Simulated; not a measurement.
# BaAlSiH (P3m1): further runs

One crystal, BaAlSiH, is run at these levels: PBEsol, RPBE, revPBE; tasks: relaxation of cell and atoms.

Everything below comes from runs of the program. Logs are shortened: lines on timing, memory, paths and dates and some standing lists are left out, and cuts for length are marked.

### Step 1. Starting point

The structure is trigonal, space group P3m1 (No. 156). The conventional cell has a = 4.334 Å, b = 4.334 Å, c = 5.263 Å, α = 90.00°, β = 90.00°, γ = 120.00°. Ba (site symmetry 3m) is surrounded by 3 H at 2.60 Å. Si (site symmetry 3m) has 3 Al at 2.54 Å as nearest neighbours. Al (site symmetry 3m) has 1 H at 1.74 Å as nearest neighbours. Around H (site symmetry 3m) lie 1 Al at 1.74 Å.

The cell comes from a database or a generator and needn't be the stable form of this composition.

### Step 2. Relaxation of cell and atoms, PBEsol

File input.yaml:

```yaml
crystal:
  lattice:
    - [4.3342275204, 0.0, 0.0]
    - [-2.1671137602, 3.7535511384, 0.0]
    - [0.0, 0.0, 5.262552]
  atoms:
    - { symbol: Ba, position: [0.0, 0.0, 0.000436] }
    - { symbol: Si, position: [0.3333333333, 0.6666666667, 0.542307] }
    - { symbol: Al, position: [0.6666666667, 0.3333333333, 0.465248] }
    - { symbol: H, position: [0.6666666667, 0.3333333333, 0.13491] }
hamiltonian:
  xc: pbesol
  pseudopotentials: { kind: paw }
kpoints:
  mp_grid: { grid: [7, 7, 5] }
scf:
  occupations: { method: fermi_dirac, width: 0.05 }
output:
  forces: true
  stress: true
  eigenvalues: true
  write_density: true
  write_potential: true
  elf: true
  volumetric_format: npy
relax:
  f_tol: 0.01
  max_steps: 40
  cell: { stress_tol: 0.05 }
```

Potentials or basis: built-in PAW.

Command:

```sh
dft run input.yaml --threads 2 --pin off --max-ram 5632MiB --backend cpu --events-out ev --progress --plain --runs-dir out
```

What it wrote:

```text
Warning: RAYON_NUM_THREADS=2 ignored (pool sized by the plan → 2); use --threads N
Engine: dft, x86_64-unknown-linux-gnu
Pseudopotentials: kind: paw
Pseudopotential: Ba, paw, valence charge 10, recommended cutoff 420 eV (normal), Ba.paw
Pseudopotential: Si, paw, valence charge 4, recommended cutoff 420 eV (normal), Si.paw
Pseudopotential: Al, paw, valence charge 3, recommended cutoff 420 eV (normal), Al.paw
Pseudopotential: H, paw, valence charge 1, recommended cutoff 420 eV (normal), H.paw
Functional definition: PBEsol
  exchange = pbesol_x
  correlation = pbesol_c
Crystal: 4 atoms, lattice volume = 85.615 Å³
Basis set: ecut = 420 eV, 1691 PW (Γ), exchange–correlation on 60×60×72 points (8 copies of the dense FFT grid, shifted against one another)
Bands: 13, of which v1, the nominal top of the filled ones, is band 9 counted from 1 (8 counted from 0)
Symmetry: 6 space group operations
Space group: P3m1 (ITA 156), of the structure as read, at distance tolerance 4.4e-5 Å
k-points: 32 of 245 (time reversal used)
Non-local potential: Ba, projectors of the file, l = 0: 3, l = 1: 2, l = 2: 2, l = 3: 2
Non-local potential: Si, projectors of the file, l = 0: 2, l = 1: 2, l = 2: 2
Non-local potential: Al, projectors of the file, l = 0: 2, l = 1: 2, l = 2: 1
Non-local potential: H, projectors of the file, l = 0: 2, l = 1: 1
PAW form: soft (Blöchl's): semilocal exchange-correlation on the pseudo side does not see the compensation charge
PAW frozen core: Ba, regenerated for the run's functional, and the local potential with it (the file was generated under x = pbe(κ = 0.804, μ = 0.2195149727645171), c = pbe(β = 0.06672455060314922))
PAW frozen core: Si, regenerated for the run's functional, and the local potential with it (the file was generated under x = pbe(κ = 0.804, μ = 0.2195149727645171), c = pbe(β = 0.06672455060314922))
PAW frozen core: Al, regenerated for the run's functional, and the local potential with it (the file was generated under x = pbe(κ = 0.804, μ = 0.2195149727645171), c = pbe(β = 0.06672455060314922))
PAW one-centre angular grid: Ba, 194 points (default); XC on 64 Gauss nodes
PAW one-centre angular grid: Si, 110 points (default); XC on 64 Gauss nodes
PAW one-centre angular grid: Al, 110 points (default); XC on 64 Gauss nodes
PAW one-centre angular grid: H, 110 points (default); XC on 64 Gauss nodes
Initial density: superposition of atomic densities (neutral atoms: chi_scale 0, normalization atom), corrected by the library's trained network
Initial wavefunctions: pseudopotential atomic-orbital guess
Functional: x = pbesol(κ = 0.804, μ = 0.12345679012345678), c = pbesol(β = 0.046)
SCF iter   1: F=—  HF=-7026.193291 eV  |F-HF|=—  |Δ(HF+E_count)|=         —  Δρ=4.66e-3  dr2=2.86e-2  ethr=1.77e-3  ⟨swp⟩=7.3  Hψ=3149  notcnv=0
preconditioner: auto → Resta (q_TF=auto, 2.104 Å⁻¹)  ε∞=3.7  [insulator: Δε(μ)=0.740 eV  Ē_g=9.759 eV  σ=0.050 eV  W_gap=1.00  n_scr=20 (ndim 8)  ℏωp=16.1 eV  f_vac=0.000  D(μ)=0.00/eV (n_scr^D=0)  ε∞_Penn≈3.7]
SCF iter   2: F=—  HF=-7026.185928 eV  |F-HF|=—  |Δ(HF+E_count)|=   7.36e-3  Δρ=2.23e-3  dr2=6.10e-3  ethr=1.59e-4  ⟨swp⟩=2.0  Hψ=762  notcnv=0
SCF iter   3: F=—  HF=-7026.184506 eV  |F-HF|=—  |Δ(HF+E_count)|=   1.42e-3  Δρ=3.21e-4  dr2=1.11e-4  ethr=3.39e-5  ⟨swp⟩=2.0  Hψ=570  notcnv=0
SCF iter   4: F=—  HF=-7026.184512 eV  |F-HF|=—  |Δ(HF+E_count)|=   5.88e-6  Δρ=8.94e-5  dr2=1.35e-5  ethr=6.16e-7  ⟨swp⟩=2.5  Hψ=623  notcnv=0
SCF iter   5: F=—  HF=-7026.184482 eV  |F-HF|=—  |Δ(HF+E_count)|=   2.96e-5  Δρ=1.64e-5  dr2=2.91e-7  ethr=7.51e-8  ⟨swp⟩=2.0  Hψ=579  notcnv=0
SCF iter   6: F=-7026.184482 eV  HF=-7026.184482 eV  |F-HF|=5.38e-10  |Δ(HF+E_count)|=   1.01e-7  Δρ=3.06e-6  dr2=9.48e-9  ethr=5.56e-10  ⟨swp⟩=9.9  Hψ=3419  notcnv=0
SCF 1 converged in 6 iterations: F = -7026.184482 eV  dr2 = 9.48e-9
relax step   1: F+E_penalty+E_count = -7026.18448213 eV  Δ(F+E_penalty+E_count) = +0.000e0 eV  max|allowed force component| = 1.163e-1 eV/Å  Δτ_max = 0.0000 Å  P = -2.189 GPa  Ω = 85.615 Å³  (6 SCF iters, dr2 threshold 1.00e-7 eV, accepted)
Crystal: 4 atoms, lattice volume = 79.051 Å³
Basis set: ecut = 420 eV, 1511 PW (Γ), exchange–correlation on 60×60×72 points (8 copies of the dense FFT grid, shifted against one another)
Initial density: handed on by an earlier stage of this run
Initial wavefunctions: those handed on with the density
iter 1 solved again at ethr=2.23e-4 eV; its pass at ethr=3.10e-3 eV (dr2=4.01e-2 eV) is discarded
[... 45 lines left out ...]
SCF iter   1: F=—  HF=-7026.222290 eV  |F-HF|=—  |Δ(HF+E_count)|=         —  Δρ=1.68e-4  dr2=2.08e-5  ethr=1.09e-7  ⟨swp⟩=3.4  Hψ=3394  notcnv=0
preconditioner: auto → Resta (q_TF=auto, 2.123 Å⁻¹)  ε∞=3.8  [insulator: Δε(μ)=0.725 eV  Ē_g=9.842 eV  σ=0.050 eV  W_gap=1.00  n_scr=20 (ndim 8)  ℏωp=16.5 eV  f_vac=0.000  D(μ)=0.00/eV (n_scr^D=0)  ε∞_Penn≈3.8]
SCF iter   2: F=—  HF=-7026.222287 eV  |F-HF|=—  |Δ(HF+E_count)|=   2.67e-6  Δρ=9.12e-5  dr2=6.31e-6  ethr=1.09e-7  ⟨swp⟩=1.0  Hψ=416  notcnv=0
SCF iter   3: F=-7026.222286 eV  HF=-7026.222286 eV  |F-HF|=2.09e-9  |Δ(HF+E_count)|=   1.07e-6  Δρ=8.82e-6  dr2=8.37e-8  ethr=8.26e-10  ⟨swp⟩=9.2  Hψ=3413  notcnv=0
SCF 6 converged in 3 iterations: F = -7026.222286 eV  dr2 = 8.37e-8
relax step   6: F+E_penalty+E_count = -7026.22228608 eV  Δ(F+E_penalty+E_count) = -1.525e-4 eV  max|allowed force component| = 2.469e-2 eV/Å  Δτ_max = 0.0048 Å  P = +0.025 GPa  Ω = 81.195 Å³  energy of the carried Pulay correction = +1.029e-3 eV  (3 SCF iters, dr2 threshold 1.49e-7 eV, accepted)
Crystal: 4 atoms, lattice volume = 81.198 Å³
iter 1 solved again at ethr=6.08e-8 eV; its pass at ethr=3.10e-3 eV (dr2=1.09e-5 eV) is discarded
SCF iter   1: F=—  HF=-7026.222340 eV  |F-HF|=—  |Δ(HF+E_count)|=         —  Δρ=1.18e-4  dr2=1.14e-5  ethr=6.08e-8  ⟨swp⟩=2.2  Hψ=2990  notcnv=0
preconditioner: auto → Resta (q_TF=auto, 2.122 Å⁻¹)  ε∞=3.8  [insulator: Δε(μ)=0.724 eV  Ē_g=9.841 eV  σ=0.050 eV  W_gap=1.00  n_scr=20 (ndim 8)  ℏωp=16.5 eV  f_vac=0.000  D(μ)=0.00/eV (n_scr^D=0)  ε∞_Penn≈3.8]
SCF iter   2: F=—  HF=-7026.222336 eV  |F-HF|=—  |Δ(HF+E_count)|=   3.45e-6  Δρ=6.19e-5  dr2=3.04e-6  ethr=6.08e-8  ⟨swp⟩=1.2  Hψ=450  notcnv=0
SCF iter   3: F=-7026.222335 eV  HF=-7026.222335 eV  |F-HF|=3.81e-9  |Δ(HF+E_count)|=   8.30e-7  Δρ=4.81e-6  dr2=2.48e-8  ethr=2.12e-10  ⟨swp⟩=9.0  Hψ=3419  notcnv=0
SCF 7 converged in 3 iterations: F = -7026.222335 eV  dr2 = 2.48e-8
relax step   7: F+E_penalty+E_count = -7026.22233549 eV  Δ(F+E_penalty+E_count) = -4.941e-5 eV  max|allowed force component| = 8.601e-3 eV/Å  Δτ_max = 0.0019 Å  P = +0.005 GPa  Ω = 81.198 Å³  energy of the carried Pulay correction = +1.028e-3 eV  (3 SCF iters, dr2 threshold 3.81e-8 eV, accepted)
Initial wavefunctions: pseudopotential atomic-orbital guess (no wavefunctions were taken with the density)
iter 1 solved again at ethr=3.10e-7 eV; its pass at ethr=3.10e-3 eV (dr2=5.57e-5 eV) is discarded
SCF iter   1: F=—  HF=-7026.221523 eV  |F-HF|=—  |Δ(HF+E_count)|=         —  Δρ=6.28e-5  dr2=3.31e-7  ethr=3.10e-7  ⟨swp⟩=3.0  Hψ=4230  notcnv=0
SCF iter   2: F=—  HF=-7026.221521 eV  |F-HF|=—  |Δ(HF+E_count)|=   1.82e-6  Δρ=3.24e-5  dr2=8.70e-8  ethr=1.84e-9  ⟨swp⟩=2.1  Hψ=644  notcnv=0
SCF iter   3: F=—  HF=-7026.221522 eV  |F-HF|=—  |Δ(HF+E_count)|=   4.73e-7  Δρ=1.35e-6  dr2=1.07e-9  ethr=4.83e-10  ⟨swp⟩=2.0  Hψ=536  notcnv=0
SCF iter   4: F=—  HF=-7026.221522 eV  |F-HF|=—  |Δ(HF+E_count)|=  3.11e-10  Δρ=3.96e-7  dr2=1.36e-10  ethr=5.93e-12  ⟨swp⟩=2.3  Hψ=614  notcnv=0
SCF iter   5: F=-7026.221522 eV  HF=-7026.221522 eV  |F-HF|=3.64e-12  |Δ(HF+E_count)|=  2.09e-11  Δρ=6.23e-8  dr2=3.52e-12  ethr=1.00e-12  ⟨swp⟩=6.5  Hψ=2247  notcnv=0
SCF 8 converged in 5 iterations: F = -7026.221522 eV  dr2 = 3.52e-12
relax step   8: F+E_penalty+E_count = -7026.22152190 eV  Δ(F+E_penalty+E_count) = +8.136e-4 eV  max|allowed force component| = 8.767e-3 eV/Å  Δτ_max = 0.0000 Å  P = -0.009 GPa  Ω = 81.198 Å³  stress off target by 1.71e-2 GPa  SCF on the basis re-selected at this cell (its energy is not comparable with the rows above)  (5 SCF iters)
basis re-selected at this cell: Δ(F+E_penalty+E_count) = +8.136e-4 eV, ΔP = -0.014 GPa vs the last step (what re-selecting the basis moved, of the pressure what is left beyond the Pulay correction that the steps carried, after the strain that the cell walked since its last selection, with what the two solves' SCF thresholds leave and, on support functions, any second-order correction that the steps lacked; it is no measure of the basis error at this ecutwfc). This SCF's stress stands 1.71e-2 GPa from its target on what of the cell is left free (relax.cell.stress_tol is 5.00e-2 GPa) and its largest allowed force component is 8.77e-3 eV/Å (relax.f_tol is 1.00e-2 eV/Å): within both
SCF converged after 5 iterations
Free energy (F): -7026.221522 eV
Harris-Foulkes:  -7026.221522 eV  (|F-HF|=3.64e-12)
Internal energy: -7026.221503 eV  (E = F + TS)
E sigma→0 (E₀):  -7026.221512 eV
Entropy (-TS):   -0.000019 eV (-0.005 meV/atom)
Fermi energy:    7.493436 eV
--- Per-component energies (eV) ---
  E_band       = -32.662901
  E_kinetic    = 245.505973
  E_local      = -306.279864  (includes V_loc(G=0)·N_el)
  E_nonlocal   = 96.226715
  E_hartree    = 99.646782
  E_xc         = -270.166014
  E_vxc        = -223.693978  (∫ρ·V_xc dr)
  E_paw        = -6094.706298  (= ΣΔE_a)
  E_vpaw       = -43.714127  (= ΣTr[D̂ρ^β])
  E_aug_tail   = -0.001181  (compensation charges beyond the density's cutoff)
  E_ewald      = -796.649749
  E_core_change = 0.202133  (= ΣΔE_core)
  E_smearing   = -0.000019  (= −TS)
  E_closure    = 0.000000  (closes the sum)
  Σ components = -7026.221522   (vs F -7026.221522, Δ=0.00e0)
--- Forces (eV/Å), atoms counted from 1 ---
  atom   1  Ba    -0.00000000     0.00000000     0.00082229
  atom   2  Si     0.00000000     0.00000000    -0.00030221
  atom   3  Al    -0.00000000    -0.00000000     0.00824639
  atom   4  H     -0.00000000     0.00000000    -0.00876715
  max |Σ_I F_I| component: 6.67e-7 eV/Å
--- Stress (GPa, compression-positive) ---
       -0.017070       0.000000      -0.000000
        0.000000      -0.017070       0.000000
       -0.000000       0.000000       0.008166
  P = ⅓ Tr σ = -0.0087 GPa (-0.087 kbar)
--- Band table (eV; the first three rows and the last of 32) ---
  k-point 0: bands = ["-19.7873", "-5.2179", "-4.8005", "-4.8005", "-1.6079", "3.2412", "6.5293", "6.6334", "6.6334", "8.5125", "10.2721", "10.2721", "11.5292"]
  k-point 1: bands = ["-19.7856", "-5.3461", "-4.7964", "-4.7964", "-1.2815", "2.8752", "6.7416", "6.7427", "6.7427", "8.7283", "9.5858", "9.5858", "10.7709"]
  k-point 2: bands = ["-19.7829", "-5.5281", "-4.7896", "-4.7896", "-0.6802", "2.2131", "6.9568", "6.9568", "7.1569", "9.0132", "9.0132", "9.1002", "9.9132"]
  k-point 31: bands = ["-19.7227", "-5.4181", "-5.1798", "-5.1613", "0.3018", "1.6455", "4.2412", "4.9804", "6.7049", "10.5231", "10.7752", "11.2073", "11.7291"]
--- Relaxed structure (7 steps of the walk, 7 accepted, 1 SCFs on fresh bases) ---
  F+E_penalty+E_count = -7026.22152190 eV   max|allowed force component| = 8.767e-3 eV/Å   (the final SCF, on the basis selected at the relaxed cell)
  cell:  # Å, volume = 81.1980 Å³
    - [4.300116534988614, 1.8939508749183975e-33, -2.1344052044062845e-17]
    - [-2.150058267494307, 3.7240101585336554, 1.067202602203142e-17]
    - [-2.5915617776092086e-17, -8.891809289900172e-33, 5.070541897599643]
  atoms:
    - { symbol: Ba, position: [-3.179152989171275e-17, -1.8503717076008878e-17, 0.004812618378253284] }
    - { symbol: Si, position: [0.3333333333333333, 0.6666666666666667, 0.5442358421215452] }
    - { symbol: Al, position: [0.6666666666666666, 0.3333333333333333, 0.46899130300606695] }
    - { symbol: H, position: [0.6666666666666666, 0.3333333333333333, 0.12486123649413457] }
```

Run time: 23 s. Hardware: 2 threads of Intel Xeon Platinum 8259CL at 2.50GHz (Skylake/Cascade Lake), shared host; peak memory 0.48 GiB.

Results:

| Property | Result |
| --- | --- |
| Free energy | -7026.2215 eV |
| Relaxed volume | 20.30 Å³/atom |
| Relaxed cell | a = 4.300 Å, b = 4.300 Å, c = 5.071 Å, α = 90.00°, β = 90.00°, γ = 120.00° |
| Space group after relaxing (to 0.05 Å) | P3m1 (No. 156) |
| Energy gained by relaxing | 9.3 meV/atom |
| Ionic steps | 8 |
| Pressure after relaxing | 0.0 GPa |
| Largest force after relaxing | 0.009 eV/Å |
| Band gap on the k mesh | 0.72 eV, indirect (least direct gap 1.17 eV) |

Forces on the atoms (eV/Å):
```
Ba   0.000  0.000  0.001
Si   0.000  0.000  0.000
Al   0.000  0.000  0.008
H    0.000  0.000 -0.009
```

The path:
| step | energy change (eV) | largest force (eV/Å) | volume (Å³) |
| --- | --- | --- | --- |
| 1 | 0.0000 | 0.1163 | 85.62 |
| 2 | -0.0076 | 0.3529 | 79.05 |
| 3 | -0.0121 | 0.4279 | 80.62 |
| 4 | -0.0357 | 0.0946 | 81.46 |
| 5 | -0.0377 | 0.0488 | 81.26 |
| 6 | -0.0378 | 0.0247 | 81.20 |
| 7 | -0.0379 | 0.0086 | 81.20 |
| 8 | -0.0370 | 0.0088 | 81.20 |

Final structure:
```cif
data_structure
_symmetry_space_group_name_H-M 'P 1'
_symmetry_Int_Tables_number 1
_cell_length_a 4.3001
_cell_length_b 4.3001
_cell_length_c 5.0705
_cell_angle_alpha 90.000
_cell_angle_beta 90.000
_cell_angle_gamma 120.000
_cell_volume 81.20
loop_
_atom_site_label
_atom_site_type_symbol
_atom_site_fract_x
_atom_site_fract_y
_atom_site_fract_z
_atom_site_occupancy
Ba1 Ba 0.00000 0.00000 0.00481 1
Si1 Si 0.33333 0.66667 0.54424 1
Al1 Al 0.66667 0.33333 0.46899 1
H1 H 0.66667 0.33333 0.12486 1
```

Levels at points of the mesh, in eV from the valence-band top:
```csv
k point,band 7,band 8,band 9,band 10,band 11,band 12
"(0.00, 0.00, 0.00)",-0.63,-0.52,-0.52,1.36,3.12,3.12
```

Caveat: odd divisions of the mesh miss points on the zone boundary, where band edges often lie, so the gap on the mesh can be too wide; the plane-wave basis is chosen anew once the cell has moved, so the energies of steps on either side of that aren't comparable; spin-orbit coupling is left out, which moves the levels of the heavy elements; the PAW data sets come from PBE, with cores solved anew for the run's functional, which leaves a small shift of forces and pressure. A k mesh can miss the band edges.

[end of part 1 of 2]
